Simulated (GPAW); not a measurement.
## Cr3GaN: single point with LDA

Cr3GaN:

```
Ga Cr N
1.0
     3.82920    0.00000    0.00000
     0.00000    3.82920    0.00000
     0.00000    0.00000    3.82920
Ga Cr N
1 3 1
Cartesian
  0.0000 0.0000 0.0000
  1.9146 1.9146 0.0000
  0.0000 1.9146 1.9146
  1.9146 0.0000 1.9146
  1.9146 1.9146 1.9146
```

The cell comes from a database or a generator and needn't be the stable form of this composition.

```json
{
  "Program": "GPAW 26.7.0",
  "Task": "single point",
  "Functional": "LDA",
  "Potentials or basis": "the program's PAW data sets (release 1.2.1) made for this functional",
  "Cutoff": "600 eV",
  "Basis": "pw",
  "k mesh": "6 × 6 × 6",
  "Occupations": "fermi-dirac, width 0.05 eV",
  "Spin": "collinear spin, ferromagnetic start",
  "Starting moments": "[0.0, 4.0, 4.0, 4.0, 0.0] μB"
}
```

* Pressure: -17.4 GPa
* Band gap on the k mesh: none (metal or under the smearing width)
* Net moment: 0.00 μB per cell

Levels at points of the mesh, in eV from the Fermi level:
Spin up:
| k point | band 11 | band 12 | band 13 | band 14 | band 15 | band 16 |
| --- | --- | --- | --- | --- | --- | --- |
| (0.00, 0.00, 0.00) | 0.09 | 0.09 | 0.09 | 0.49 | 0.49 | 1.63 |
| (0.50, 0.00, 0.00) | -0.55 | -0.38 | 0.07 | 0.07 | 0.34 | 0.73 |
| (0.50, 0.50, 0.00) | -0.94 | -0.94 | 0.01 | 0.13 | 0.46 | 0.59 |
| (0.50, 0.50, 0.50) | -1.13 | -0.93 | -0.93 | -0.93 | 0.52 | 0.52 |
Spin down:
| k point | band 11 | band 12 | band 13 | band 14 | band 15 | band 16 |
| --- | --- | --- | --- | --- | --- | --- |
| (0.00, 0.00, 0.00) | 0.09 | 0.09 | 0.09 | 0.49 | 0.49 | 1.63 |
| (0.50, 0.00, 0.00) | -0.55 | -0.38 | 0.07 | 0.07 | 0.34 | 0.73 |
| (0.50, 0.50, 0.00) | -0.94 | -0.94 | 0.01 | 0.13 | 0.46 | 0.59 |
| (0.50, 0.50, 0.50) | -1.13 | -0.93 | -0.93 | -0.93 | 0.52 | 0.52 |

Wall time 110 s on 1 thread of Arm Neoverse V1 (shared host), peak memory 0.21 GiB.

Caveat: the cutoff is short for stress and forces, so pressures can be off by a GPa or more; the starting moments collapsed, and a magnetic state may lie lower; so large a pressure means that the cell lies far from this level's equilibrium, or that cutoff or potentials fall short. With open d or f shells a metallic result of LDA can be an artefact of self-interaction; +U or a hybrid may open a gap.
